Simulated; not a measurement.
**LiHF2: the band gap up the ladder of functionals**

The task here is to estimate one member of a computed series from the others.

Code: an electronic-structure code. PAW datasets, plane waves. No spin polarisation and no zero-point or thermal motion.

### The structure to begin with

The cell was relaxed beforehand with r2SCAN+rVV10.

Space group R-3m (No. 166), trigonal; conventional cell a = 2.935 Å, c = 13.093 Å, 8.14 Å³ an atom. Around Li lie 6 F at 1.99 Å; around H lie 2 F at 1.13 Å; around F lie 1 H at 1.13 Å.

Coordinates:

```cif
data_structure
_symmetry_space_group_name_H-M 'R-3m:H'
_symmetry_Int_Tables_number 166
_cell_length_a 2.9354
_cell_length_b 2.9354
_cell_length_c 13.0934
_cell_angle_alpha 90.000
_cell_angle_beta 90.000
_cell_angle_gamma 120.000
_cell_volume 97.71
loop_
_atom_site_label
_atom_site_type_symbol
_atom_site_symmetry_multiplicity
_atom_site_Wyckoff_symbol
_atom_site_fract_x
_atom_site_fract_y
_atom_site_fract_z
_atom_site_occupancy
Li1 Li 3 a 0.00000 0.00000 0.00000 1
H1 H 3 b 0.33333 0.66667 0.16667 1
F1 F 6 c 0.33333 0.66667 0.08007 1
```

The first run:

The input, input.yaml:

```yaml
crystal:
  lattice:
    - [1.4677011237, 0.8473776389, 4.3644587724]
    - [-1.4677011237, 0.8473776389, 4.3644587724]
    - [0.0, -1.6947552778, 4.3644587724]
  atoms:
    - { symbol: Li, position: [0.0, 0.0, 0.0] }
    - { symbol: H, position: [0.5, 0.5, 0.5] }
    - { symbol: F, position: [0.4133992835, 0.4133992835, 0.4133992835] }
    - { symbol: F, position: [0.5866007165, 0.5866007165, 0.5866007165] }
kpoints:
  mp_grid: { grid: [10, 10, 10] }
  band_path:
    path:
      - [[0.0, 0.0, 0.0], [0.5, 0.5, 0.5], [0.8082027859169, 0.1917972140831, 0.5]]
      - [[0.5, -0.1917972140831, 0.1917972140831], [0.5, -8.493079996543e-17, -1.022818344779e-16], [0.0, 0.0, 0.0], [0.3458986070416, -0.3458986070416, 8.883180081543e-18]]
      - [[0.6541013929584, 4.876569407348e-17, 0.3458986070416], [0.5, 1.573871845169e-16, 0.5], [0.0, 0.0, 0.0]]
    npoints: 10
hamiltonian:
  xc: pbe
scf:
  occupations: { method: fermi_dirac, width: 0.02 }
  n_extra_bands: 5
output:
  forces: true
  stress: true
  eigenvalues: true
```

Run with:

```
dft run input.yaml --threads 2 --pin off --max-ram 2211MiB --backend cpu --events-out ev --progress --plain --runs-dir out
```

Among the steps run: Band structure with PBE; r2SCAN at the same geometry; HSE06; Single point with PBE0; LDA at the same geometry; One-shot GW from PBE; Quasiparticle levels, G0W0@PBE; DDH-PBE0; r2SCANh; Single point with Hartree-Fock.

One of the session's tables, all rows but one given; the rest of the session is left out.

```
                     level  gap (eV)
                       PBE      8.46
                    r2SCAN      9.24
                     HSE06         ?
                      PBE0     11.54
                       LDA      8.09
 G0W0@PBE (97 empty bands)     12.72
G0W0@PBE (241 empty bands)     12.95
                  DDH-PBE0     14.72
                   r2SCANh     10.34
              Hartree-Fock     20.42
```

Estimate the missing values for HSE06.

As computed: gap (eV): 10.76. In the column «gap (eV)» it lies between r2SCANh (10.34) and PBE0 (11.54).

Meshes: PBE 10×10×10, r2SCAN 10×10×10, HSE06 8×8×8, PBE0 8×8×8, LDA 10×10×10, DDH-PBE0 8×8×8, r2SCANh 8×8×8, Hartree-Fock 8×8×8

Against G0W0@PBE, PBE is short by 4.49 eV, at 65 % of it, and r2SCAN 71 %. PBE0 lies 0.78 eV above HSE06, which differs from it by screening the long-range exchange. Hartree-Fock lies above G0W0@PBE by 7.5 eV. The levels disagree on whether the gap is direct. G0W0 here is at a finite number of bands, screening cutoff and k mesh, not at the basis limit.

Caveats from the session: Warnings in the runs' records: stress exchange threshold loose, stress scf threshold loose.

Run times: 10 timed runs behind this (inputs of 4 atoms) took 3.7 s to 23 min of wall time each (median 3.8 min), on 2 threads of Arm Neoverse N1. For example: LDA single point, 3.7 s; PBE band structure, 3.8 s; r2SCAN single point, 7.3 s; PBE0 single point, 3.5 min; HSE06 single point, 3.7 min; r2SCANh single point, 4.9 min. This isn't a like-for-like benchmark. The hosts were shared, so the times are rough. The program was a development build.
